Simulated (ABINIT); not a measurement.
Here is an ABINIT 10.8.3 (patched build) calculation.

run.abi

```
pp_dirpath "./"
pseudos "Ta.upf, F.upf"

acell 3*1.0
rprim
     7.3721995574     0.0000000000     0.0000000000
     0.0000000000     7.3721995574     0.0000000000
     0.0000000000     0.0000000000     7.3721995574
ntypat 2
znucl 73 9
natom 4
typat 1 2 2 2
xcart
    -0.0855175149    -0.0525932716    -0.0109034831
    -0.0136164526    -0.0798851544     3.7330238289
    -0.0290022331     3.7358252647     0.0670722716
     3.6228094455    -0.1118436395     0.0568396586
chkprim 0
chksymtnons 0
tolsym 1.0e-6

ecut 42.0

kptopt 1
ngkpt 5 5 5
nshiftk 1
shiftk 0.0 0.0 0.0

ixc 11

nband 21
occopt 3
tsmear 0.05 eV

nstep 100
tolvrs 1.0e-10

iomode 3
prtwf 0
prtden 0
prteig 0
prtebands 0
enunit 2
```

Potentials or basis: PseudoDojo NC SR PBE v0.5 standard.

Launch:

```console
$ abinit run.abi > log 2>&1
```

Problem. Predict the largest force.

Solution. 2.239 eV/Å.

Problem. Estimate the pressure.

Solution. 25.2 GPa.

Stress tensor (GPa, compression positive):
```
24.72 -0.06 -0.21
-0.06 25.81 -0.14
-0.21 -0.14 25.06
```

The run has no spin-orbit coupling, so splittings on Ta are missing.

Timing: the PBE single point behind this (4 atoms in its input) took 5.8 min of wall time on one thread of Arm Neoverse V1. The host was shared, so the time is rough.
